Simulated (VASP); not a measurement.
A run of VASP 6.6.1 is set up as follows.

Contents of INCAR:

```
  PREC = Accurate
  ENCUT = 520
  EDIFF = 1E-6
  ISMEAR = -1
  SIGMA = 0.1
  LREAL = F
  LASPH = T
  NELM = 60
  ALGO = Normal
  ISIF = 2
  LWAVE = F
  LCHARG = F
  GGA = PE
  IVDW = 263
  IBRION = 2
  NSW = 40
  EDIFFG = -0.005
```

Contents of KPOINTS:

```
Automatic mesh
0
Gamma
  5 3 3
```

Contents of POSCAR:

```
GaP
1.0
   -1.9430151800      3.3654010000      0.0000000000
   -5.8290455300     -3.3654010000      0.0000000000
    1.9430151800      1.1218003300      6.4308101000
Ga P
4 4
Cartesian
   -5.8196712791     -1.0928566406      1.9744310464
   -3.9001125330      2.2191496925      1.9398336096
    0.0225727463      2.2443462802      4.4728930524
   -1.9723785055     -1.1039263881      4.4914071617
   -3.8896946867     -0.0048305850      1.1103129969
   -1.9424622945      3.3653192763      1.1087397635
   -1.9363223238      1.1009393428      5.3154295604
   -5.8211284821      1.1244613083      5.3101932090
```

Potentials or basis: VASP PAW PBE potentials, release 64 (Ga_d, P).

Run with:

```sh
$ cat potpaw_PBE.64/Ga_d/POTCAR potpaw_PBE.64/P/POTCAR > POTCAR
$ mpirun -np 1 vasp_std > vasp.out
```

Estimate the energy gained by relaxing.

5.5 meV/atom.

Estimate the Hirshfeld charges.

Ga +0.08, +0.09; P -0.08, -0.09 e.

Predict the band gap on the k mesh.

0.82 eV.

Step by step:
| step | energy change (eV) | largest force (eV/Å) | pressure (GPa) |
| --- | --- | --- | --- |
| 1 | 0.0000 | 0.7091 | -1.88 |
| 2 | -0.0406 | 0.1474 | -1.92 |
| 3 | -0.0413 | 0.1465 | -1.92 |
| 4 | -0.0436 | 0.0271 | -1.97 |
| 5 | -0.0437 | 0.0326 | -1.99 |
| 6 | -0.0437 | 0.0347 | -1.98 |
| 7 | -0.0438 | 0.0175 | -1.98 |
| 8 | -0.0438 | 0.0203 | -1.98 |
| 9 | -0.0439 | 0.0143 | -1.96 |
| 10 | -0.0441 | 0.0163 | -1.97 |
| 11 | -0.0441 | 0.0175 | -1.97 |
| 12 | -0.0442 | 0.0084 | -1.98 |
| 13 | -0.0442 | 0.0086 | -1.97 |
| 14 | -0.0442 | 0.0066 | -1.97 |
| 15 | -0.0442 | 0.0078 | -1.97 |
| 16 | -0.0442 | 0.0070 | -1.97 |
| 17 | -0.0442 | 0.0056 | -1.98 |
| 18 | -0.0442 | 0.0064 | -1.97 |
| 19 | -0.0442 | 0.0031 | -1.97 |

Caveat: an odd mesh through Γ misses points on the zone boundary, where band edges often lie.

Timing: the VASP run behind this (8 atoms in its input) took 19 min on one MPI rank of Intel Xeon 6975P-C (Granite Rapids). The host was shared, so the time is rough.
